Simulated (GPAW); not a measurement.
TaO2:

```
Ta O
1.0
     5.00715    0.00000    0.00000
     0.00000    5.00715    0.00000
     0.00000    0.00000    2.87610
Ta O
2 4
Cartesian
  2.5036 2.5036 0.0000
  0.0000 0.0000 1.4381
  3.9320 3.9320 0.0000
  1.0752 1.0752 0.0000
  1.4284 3.5787 1.4381
  3.5787 1.4284 1.4381
```

The cell comes from a database or a generator and needn't be the stable form of this composition.

Program: GPAW 26.7.0. Alike in all runs: no spin polarisation; cell as given; smearing fermi-dirac 0.05 eV.

Task: Order these runs on this cell by their pressure, lowest first.
A. level r2SCAN; potentials or basis GPAW PAW data sets (gpaw-data 1.2.1), pw; k mesh 4 × 4 × 6; cutoff (eV) 800; maxiter 150; band path GXMGZRAZ,XR,MA; band points 100; mesh quality coarse
B. level PBEsol; potentials or basis PAW data sets generated in the run's folder for this functional, pw; k mesh 5 × 5 × 7; cutoff (eV) 600; maxiter 120; convergence default; mesh quality not flagged
C. level LDA; potentials or basis the program's PAW data sets (release 1.2.1) made for this functional, pw; k mesh 5 × 5 × 7; cutoff (eV) 600; maxiter 120; convergence default; mesh quality not flagged

Result: C (-20.2 GPa), B (-12.9 GPa), A (-6.1 GPa).

Caveats: some runs use coarse meshes; the cutoff is short for stress and forces, so pressures can be off by a GPa or more (some runs); so large a pressure means that the cell lies far from this level's equilibrium, or that cutoff or potentials fall short (some runs); the PAW data sets were made with another functional, which shifts forces and pressure a little (some runs).

Not every run made on this cell is shown here.

Wall times with 6 atoms in the input: LDA single point, 89 s on one thread of Arm Neoverse V1; PBEsol single point, 99 s on one thread of Arm Neoverse V1; r2SCAN band structure, 12 min on one thread of Arm Neoverse V2. Each time covers all that its run computed. The hosts were shared with other jobs.
